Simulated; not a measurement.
TiZn$_{3}$ as a strained film

These are results of DFT PBEsol, scalar-relativistic, plane waves, PAW, not measurements. (420 eV cutoff, 14×14×14 k-mesh, Gaussian smearing of 0.10 eV, no spin polarisation)

The relaxed crystal:

```xyz
4
Lattice="3.8552 0.0000 0.0000 0.0000 3.8552 0.0000 0.0000 0.0000 3.8552" Properties=species:S:1:pos:R:3 pbc="T T T"
Ti    0.0000    0.0000    0.0000
Zn    0.0000    1.9276    1.9276
Zn    1.9276    0.0000    1.9276
Zn    1.9276    1.9276    0.0000
```

The a-b plane is strained alike in both directions, as on a substrate, while c and the atoms relax within the symmetry that the strain leaves. Stress is positive in compression; energies are free energies at the smearing used, per atom. In a metal the modulus and the response of c depend on the k mesh and the smearing, and in simple metals such as Al they can be off by tens of per cent.

```
strain (%) c (Å)  σ in plane (GPa)  ΔE (meV/atom)
      -6.0  4.0945             13.92          61.30
      -4.0  4.0235              7.78          22.88
      -2.0  3.9507              2.89           4.13
      +0.0  3.8552             -0.04           0.00
      +2.0  3.7319             -1.21           2.17
      +4.0  3.6202             -2.37           8.42
      +6.0  3.5221             -3.75          18.90
```

Problem. Get the biaxial modulus twice, from the stresses and from the energies of the innermost pair.

Solution. From stress: M = −Δσ/Δε = (2.89 − (-1.21)) / 0.040 = 102 GPa. Two in-plane directions each store σε/2, so the energy density is Mε²: M = (mean ΔE)/(V ε²) = 3.15 meV / (14.324 Å³ × 0.020²) × 0.16022 GPa Å³/meV = 88 GPa. The gap between them shows the noise of energies of a few meV and terms beyond second order.

Problem. How well does Mε², with M from the stresses, predict the outermost points?

Solution. 33.0 meV predicted against 61.3 computed at -6.0 %; 33.0 meV predicted against 18.9 computed at +6.0 %. Compression costs more than stretching, the usual sign of bonds that stiffen as they shorten.

Problem. How does c respond, and up to what thickness can a film with 1 % or 2 % misfit stay coherent on a thick substrate?

Solution. c answers with ε_c = −1.42 ε. In an isotropic solid that ratio is 2ν/(1 − ν), so ν = r/(2 + r) = 0.42. A film of thickness h stores Mε²h per area, 10.2 mJ/m² per nm at 1 %. The Matthews–Blakeslee balance for pure edge misfit dislocations, h = b/(8πf(1 + ν)) × (ln(h/b) + 1), with b taken as the in-plane vector a = 3.86 Å, solved by iteration, gives 3.5 nm at f = 1 % and 1.1 nm at 2 %. This is an isotropic estimate in which the moduli cancel; the real Burgers vector, glide system, anisotropy and slow kinetics can shift it by a factor of a few, mostly upward.

Wall time of the runs with 4 atoms in the input, where recorded: PBEsol single point, 15 s on one thread of Arm Neoverse V1; PBEsol cell relaxation (6 runs), 2.4 to 3.8 min each on one thread of Arm Neoverse V2. Launch command: `dft run input.yaml --threads 1 --pin off --max-ram 2560MiB --backend cpu --events-out ev --progress --plain --runs-dir out`. This isn't a like-for-like benchmark. The hosts were shared, and the program was a development build.
